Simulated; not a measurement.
KNbO₃ (space group Amm2) relaxed with several functionals (plane waves to 420 eV, scalar-relativistic PAW, no spin-orbit coupling, symmetry kept). The database cell has 12.94 Å³/atom; its temperature or method isn't stated, so the comparison with it is no error of the functional. No moments.

```csv
functional,conventional cell,V (Å³/atom),against the database cell (%),gap on mesh (eV),largest moment (μB)
PBE,"a = 3.982 Å, b = 5.794 Å, c = 5.831 Å, α = 90.00°, β = 90.00°, γ = 90.00°",13.45,4.0,2.24,0.00
LDA,"a = 3.939 Å, b = 5.614 Å, c = 5.623 Å, α = 90.00°, β = 90.00°, γ = 90.00°",12.43,-3.9,1.80,0.00
PBE+D3(BJ),"a = 3.973 Å, b = 5.724 Å, c = 5.750 Å, α = 90.00°, β = 90.00°, γ = 90.00°",13.08,1.1,2.09,0.00
```

Timing: 3 of the runs behind this (inputs of 5 atoms) took 3.9 to 5.6 min of wall time each, on one thread (processor not recorded). The program was a development build.
